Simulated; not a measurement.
Crystal: GaGeTe.

```
CELL_PARAMETERS angstrom
2.03608 1.17553 12.00491
-2.03608 1.17553 12.00491
0.00000 -2.35107 12.00491
ATOMIC_POSITIONS crystal
Te 0.88637 0.88637 0.88637
Te 0.11363 0.11363 0.11363
Ge 0.67776 0.67776 0.67776
Ge 0.32224 0.32224 0.32224
Ga 0.74541 0.74541 0.74541
Ga 0.25459 0.25459 0.25459
```

The cell is a database's computed one.

| Item | Value |
| --- | --- |
| Program | unnamed code |
| Task | relaxation of cell and atoms |
| Functional | PBEsol |
| Potentials or basis | built-in PAW |
| Cutoff | 420 eV (not typed: the program's choice for these potentials) |
| k mesh | 8 × 8 × 8 |
| Occupations | fermi-dirac, width 0.05 eV |
| Spin | no spin polarisation |

At the start: volume 28.73 Å³/atom.

Problem. How do energy, volume and symmetry change on relaxing?

Solution. It ends after 6 steps and the volume is 27.55 Å³/atom (-4.1 %); space group R-3m (No. 166, to 0.05 Å).

Step by step:
```
step  energy change (eV)  largest force (eV/Å)  volume (Å³)
   1              0.0000                0.0280       172.40
   2             -0.0101                0.0820       166.54
   3             -0.0154                0.0486       165.49
   4             -0.0170                0.0105       165.12
   5             -0.0170                0.0007       165.32
   6             -0.0158                0.0007       165.32
```

Final structure:
```xyz
6
Lattice="2.0257 1.1695 11.6301 -2.0257 1.1695 11.6301 0.0000 -2.3391 11.6301" Properties=species:S:1:pos:R:3 pbc="T T T"
Te    0.0000    0.0000   30.7925
Te    0.0000    0.0000    4.0977
Ge    0.0000    0.0000   23.6591
Ge    0.0000    0.0000   11.2311
Ga    0.0000    0.0000   26.0912
Ga    0.0000    0.0000    8.7990
```

Caveat: the plane-wave basis is chosen anew once the cell has moved, so the energies of steps on either side of that aren't comparable; the PAW data sets come from PBE, with cores solved anew for the run's functional, which leaves a small shift of forces and pressure.

The PBEsol cell relaxation behind this (6 atoms in its input) took 99 s (wall time) on 2 threads of AMD EPYC 7R13 (Zen 3), with a peak memory of 0.82 GiB. The command was `dft run input.yaml --threads 2 --pin off --max-ram 5632MiB --backend cpu --events-out ev --progress --plain --runs-dir out`. The host was shared, so the time is rough. The program was a development build.
